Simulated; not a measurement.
# SbAs (R3m): a series of runs

Runs on SbAs. Level: PBEsol. Tasks: single point, band structure.

Everything below comes from runs of the program. Logs are shortened: lines on timing, memory, paths and dates and some standing lists are left out, and cuts for length are marked.

### 1 The structure

The structure is trigonal, space group R3m (No. 160). Conventional cell: a = 4.065 Å, b = 4.065 Å, c = 11.150 Å, α = 90.00°, β = 90.00°, γ = 120.00°. Sb (site symmetry 3m) is surrounded by 3 As at 2.73 Å. As (site symmetry 3m) has 3 Sb at 2.73 Å as nearest neighbours.

The cell is a database's computed one.

### 2 Single point, PBEsol, 25.00 Å³/atom (volume scaled by 0.94)

input.yaml

```yaml
crystal:
  lattice:
    - [1.9912185168, 1.1496305467, 3.640724148]
    - [-1.9912185168, 1.1496305467, 3.640724148]
    - [0.0, -2.2992610934, 3.640724148]
  atoms:
    - { symbol: Sb, position: [0.77090159, 0.77090159, 0.77090159] }
    - { symbol: As, position: [0.22910041, 0.22910041, 0.22910041] }
kpoints:
  mp_grid: { grid: [8, 8, 8] }
scf:
  occupations: { method: fermi_dirac, width: 0.05 }
hamiltonian:
  xc: pbesol
  pseudopotentials: { kind: all_electron, lapw: { basis_error: 0.0005 } }
output:
  forces: true
  stress: true
  eigenvalues: true
```

Potentials or basis: all-electron LAPW, scalar-relativistic.

Launch:

```console
$ dft run input.yaml --threads 1 --pin off --max-ram 3072MiB --backend cpu --events-out ev --progress --plain --runs-dir out
```

The log of the run:

```text
Warning: RAYON_NUM_THREADS=1 ignored (pool sized by the plan → 1); use --threads N
LAPW: plane waves up to 8.676 Å⁻¹, error target 5.0e-4 eV per atom; small_component_spin mean_spin; As in spheres of 1.299 Å, 23 of its electrons in bands, Dirac shells []; Sb in spheres of 1.374 Å, 23 of its electrons in bands, Dirac shells [] (how accurate: hamiltonian.pseudopotentials.lapw.basis_error, Limitations)
Engine: dft, aarch64-unknown-linux-gnu
Pseudopotentials: kind: all_electron
Pseudopotential: Sb, LAPW, valence charge 23, lapw/all_electron/scalar/gaussian/Sb, Koelling and Harmon's equation, gaussian nucleus
Pseudopotential: As, LAPW, valence charge 23, lapw/all_electron/scalar/gaussian/As, Koelling and Harmon's equation, gaussian nucleus
Functional definition: PBEsol
  exchange = pbesol_x
  correlation = pbesol_c
Crystal: 2 atoms, lattice volume = 50.005 Å³
Basis set: ecut = 286.7705275103176 eV, 551 PW (Γ), exchange–correlation at level 2
Bands: 28, of which v1, the nominal top of the filled ones, is band 23 counted from 1 (22 counted from 0)
Symmetry: 6 space group operations
Space group: R3m (ITA 160), of the structure as read, at distance tolerance 3.7e-5 Å
k-points: 65 of 512 (time reversal used)
Non-local potential: Sb, projectors of the file, none
Non-local potential: As, projectors of the file, none
Initial density: superposition of atomic densities (chi_scale 0.1, normalization cell, long waves kept (reshape's long-wave potential 0.00 eV rms))
Initial wavefunctions: plane waves of lowest kinetic energy (no species holds an atomic orbital)
Functional: x = pbesol(κ = 0.804, μ = 0.12345679012345678), c = pbesol(β = 0.046)
iter 1 solved again at ethr=5.90e-4 eV; its pass at ethr=1.00e-1 eV (dr2=2.71e-1 eV) is discarded
SCF iter   1: F=—  HF=-237772.714195 eV  |F-HF|=—  |Δ(HF+E_count)|=         —  Δρ=1.98e-2  dr2=2.72e-1  ethr=5.90e-4  ⟨swp⟩=2.5  Hψ=11607  notcnv=0
preconditioner: auto → none  [insulator: Δε(μ)=0.131 eV  Ē_g=10.503 eV  σ=0.050 eV  W_gap=0.52  n_scr=14 (ndim 8)  ℏωp=16.6 eV  f_vac=0.012  D(μ)=0.26/eV (n_scr^D=0)  ε∞_Penn≈3.5]
SCF iter   2: F=—  HF=-237772.653992 eV  |F-HF|=—  |Δ(HF+E_count)|=   6.02e-2  Δρ=8.26e-3  dr2=3.43e-2  ethr=5.90e-4  ⟨swp⟩=2.0  Hψ=5514  notcnv=0
SCF iter   3: F=—  HF=-237772.643224 eV  |F-HF|=—  |Δ(HF+E_count)|=   1.08e-2  Δρ=4.28e-3  dr2=8.60e-3  ethr=7.46e-5  ⟨swp⟩=2.0  Hψ=5521  notcnv=0
SCF iter   4: F=—  HF=-237772.642261 eV  |F-HF|=—  |Δ(HF+E_count)|=         —  Δρ=1.82e-3  dr2=1.47e-3  ethr=1.87e-5  ⟨swp⟩=2.0  Hψ=5207  notcnv=0
the basis was enlarged: its passes take 427.9 KiB over the memory plan, 1 of 1 planned eigensolver slots
iter 5 solved again at ethr=1.60e-7 eV; its pass at ethr=3.21e-6 eV (dr2=7.36e-5 eV) is discarded
SCF iter   5: F=—  HF=-237772.641816 eV  |F-HF|=—  |Δ(HF+E_count)|=   4.45e-4  Δρ=4.09e-4  dr2=7.36e-5  ethr=1.60e-7  ⟨swp⟩=2.0  Hψ=8926  notcnv=0
SCF iter   6: F=—  HF=-237772.641805 eV  |F-HF|=—  |Δ(HF+E_count)|=   1.08e-5  Δρ=5.13e-5  dr2=1.01e-6  ethr=1.60e-7  ⟨swp⟩=2.0  Hψ=5209  notcnv=0
SCF iter   7: F=-237772.641805 eV  HF=-237772.641805 eV  |F-HF|=1.25e-9  |Δ(HF+E_count)|=   3.56e-7  Δρ=6.92e-6  dr2=1.97e-8  ethr=2.21e-9  ⟨swp⟩=2.0  Hψ=5210  notcnv=0
SCF 1 converged in 7 iterations: F = -237772.641805 eV  dr2 = 1.97e-8
SCF converged after 7 iterations
Free energy (F): -237772.641805 eV
Harris-Foulkes:  -237772.641805 eV  (|F-HF|=1.25e-9)
Internal energy: -237772.639202 eV  (E = F + TS)
E sigma→0 (E₀):  -237772.640503 eV
Entropy (-TS):   -0.002603 eV (-1.301 meV/atom)
Fermi energy:    12.765737 eV
--- Per-component energies (eV) ---
  E_band       = -2151.776434
  E_kinetic    = 248624.984142
  E_xc         = -6804.783386
  E_electrostatic = -479592.839958  (all electrons and nuclei)
  E_smearing   = -0.002603  (= −TS)
  E_closure    = 0.000000  (closes the sum)
  E_atoms      = -237762.989091  (free atoms, spherical and without spin; not in F)
  Σ components = -237772.641805   (vs F -237772.641805, Δ=0.00e0)
  Basis errors (estimates in eV, not in F): energy 2.1e-4 per atom: plane waves 1.9e-4 (1.1e-4 summed), levels above the bands 6.6e-53, relativity 7.1e-9, radial functions 2.0e-5, core shells 2.6e-8; eigenvalues (radial functions only) 6.6e-7; not estimated: angular momenta, meshes, grids; target (lapw.basis_error) 5.0e-4; muffin-tin radii As 1.299 Å, Sb 1.374 Å
--- Forces (eV/Å), atoms counted from 1 ---
  atom   1  Sb     0.00000000    -0.00000000    -0.50429022
  atom   2  As     0.00000000     0.00000000     0.50427098
  max |Σ_I F_I| component: 1.92e-5 eV/Å
--- Stress (GPa, compression-positive) ---
        3.047890      -0.000000       0.000000
       -0.000000       3.047890      -0.000000
        0.000000      -0.000000       1.198472
  P = ⅓ Tr σ = 2.4314 GPa (24.314 kbar)
--- Band table (eV; the first three rows and the last of 65) ---
  k-point 0: bands = ["-172.6160", "-131.8315", "-116.1816", "-116.1816", "-116.1684", "-84.8685", "-84.8685", "-84.8412", "-23.4340", "-23.4340", "-23.4210", "-23.4210", "-23.4145", "-16.7998", "-16.7998", "-16.7679", "-16.7679", "-16.7607", "-1.5017", "7.3582", "10.1666", "10.6878", "10.6878", "14.4971", "15.5691", "15.5691", "18.6455", "18.6455"]
  k-point 1: bands = ["-172.6160", "-131.8315", "-116.1816", "-116.1816", "-116.1684", "-84.8685", "-84.8685", "-84.8412", "-23.4339", "-23.4338", "-23.4210", "-23.4210", "-23.4144", "-16.8004", "-16.7982", "-16.7685", "-16.7683", "-16.7595", "-1.3098", "6.6376", "10.2109", "10.5838", "10.7901", "14.6165", "15.1288", "15.2793", "17.7438", "18.3452"]
  k-point 2: bands = ["-172.6160", "-131.8315", "-116.1816", "-116.1816", "-116.1684", "-84.8685", "-84.8685", "-84.8412", "-23.4337", "-23.4332", "-23.4209", "-23.4209", "-23.4141", "-16.8019", "-16.7945", "-16.7699", "-16.7693", "-16.7566", "-0.7446", "5.1009", "10.0879", "10.3691", "11.2448", "13.8933", "14.3317", "14.5452", "17.9765", "18.6729"]
  k-point 64: bands = ["-172.6160", "-131.8315", "-116.1816", "-116.1816", "-116.1684", "-84.8685", "-84.8685", "-84.8412", "-23.4338", "-23.4338", "-23.4204", "-23.4204", "-23.4142", "-16.8019", "-16.8019", "-16.7653", "-16.7653", "-16.7585", "-0.1722", "3.1210", "11.0213", "11.0213", "12.0652", "13.2533", "13.2533", "14.3053", "19.8197", "22.2976"]
```

It took 36 s on 1 thread of Arm Neoverse V1, shared host; peak memory 0.39 GiB.

Results:

```
Free energy            : -237772.6418 eV
Pressure               : 2.4 GPa
Largest force          : 0.504 eV/Å
Band gap on the k mesh : none (metal or under the smearing width)
```

### 3 Single point, PBEsol, 25.53 Å³/atom (volume scaled by 0.96)

Edit input.yaml of step 2 so:

```diff
@@ -2,5 +2,5 @@
   lattice:
-    - [1.9912185168, 1.1496305467, 3.640724148]
-    - [-1.9912185168, 1.1496305467, 3.640724148]
-    - [0.0, -2.2992610934, 3.640724148]
+    - [2.0052416444, 1.1577268032, 3.6663638952]
+    - [-2.0052416444, 1.1577268032, 3.6663638952]
+    - [0.0, -2.3154536064, 3.6663638952]
   atoms:
```

Potentials or basis: all-electron LAPW, scalar-relativistic.

Launch:

```console
$ dft run input.yaml --threads 1 --pin off --max-ram 3072MiB --backend cpu --events-out ev --progress --plain --runs-dir out
```

Run time: 45 s. Hardware: 1 thread of Arm Neoverse V1, shared host; peak memory 0.39 GiB.

The run converged. Its results:

```
Free energy            : -237772.6528 eV
Pressure               : 0.9 GPa
Largest force          : 0.358 eV/Å
Band gap on the k mesh : none (metal or under the smearing width)
```

### 4 Single point, PBEsol, 26.07 Å³/atom (volume scaled by 0.98)

Edit input.yaml of step 3 so:

```diff
@@ -2,5 +2,5 @@
   lattice:
-    - [2.0052416444, 1.1577268032, 3.6663638952]
-    - [-2.0052416444, 1.1577268032, 3.6663638952]
-    - [0.0, -2.3154536064, 3.6663638952]
+    - [2.0190713342, 1.1657113783, 3.6916499625]
+    - [-2.0190713342, 1.1657113783, 3.6916499625]
+    - [0.0, -2.3314227566, 3.6916499625]
   atoms:
```

Launch:

```console
$ dft run input.yaml --threads 1 --pin off --max-ram 3072MiB --backend cpu --events-out ev --progress --plain --runs-dir out
```

Run time: 45 s. Hardware: 1 thread of Arm Neoverse V1, shared host; peak memory 0.39 GiB.

It converged, with:

```
Free energy            : -237772.6541 eV
Pressure               : -0.5 GPa
Largest force          : 0.223 eV/Å
Band gap on the k mesh : none (metal or under the smearing width)
```

### 5 Single point, PBEsol, 26.60 Å³/atom

Edit input.yaml of step 4 so:

```diff
@@ -2,5 +2,5 @@
   lattice:
-    - [2.0190713342, 1.1657113783, 3.6916499625]
-    - [-2.0190713342, 1.1657113783, 3.6916499625]
-    - [0.0, -2.3314227566, 3.6916499625]
+    - [2.0327141219, 1.1735880455, 3.7165943]
+    - [-2.0327141219, 1.1735880455, 3.7165943]
+    - [0.0, -2.3471760909, 3.7165943]
   atoms:
```

Launch:

```console
$ dft run input.yaml --threads 1 --pin off --max-ram 3072MiB --backend cpu --events-out ev --progress --plain --runs-dir out
```

Run time: 35 s. Hardware: 1 thread of Arm Neoverse V1, shared host; peak memory 0.39 GiB.

The run converged. Its results:

- Free energy: -237772.6467 eV
- Pressure: -1.7 GPa
- Largest force: 0.099 eV/Å
- Band gap on the k mesh: none (metal or under the smearing width)

### 6 Single point, PBEsol, 27.13 Å³/atom (volume scaled by 1.02)

Edit input.yaml of step 5 so:

```diff
@@ -2,5 +2,5 @@
   lattice:
-    - [2.0327141219, 1.1735880455, 3.7165943]
-    - [-2.0327141219, 1.1735880455, 3.7165943]
-    - [0.0, -2.3471760909, 3.7165943]
+    - [2.0461761971, 1.1813603783, 3.7412082246]
+    - [-2.0461761971, 1.1813603783, 3.7412082246]
+    - [0.0, -2.3627207564, 3.7412082246]
   atoms:
```

Potentials or basis: all-electron LAPW, scalar-relativistic.

Launch:

```console
$ dft run input.yaml --threads 1 --pin off --max-ram 3072MiB --backend cpu --events-out ev --progress --plain --runs-dir out
```

Wall time 35 s (1 thread of Arm Neoverse V1, shared host); peak memory 0.39 GiB.

Results (log left out):

```yaml
Free_energy: -237772.6316 eV
Pressure: -2.8 GPa
Largest_force: 0.016 eV/Å
Band_gap_on_the_k_mesh: none (metal or under the smearing width)
```

[end of part 1 of 2]
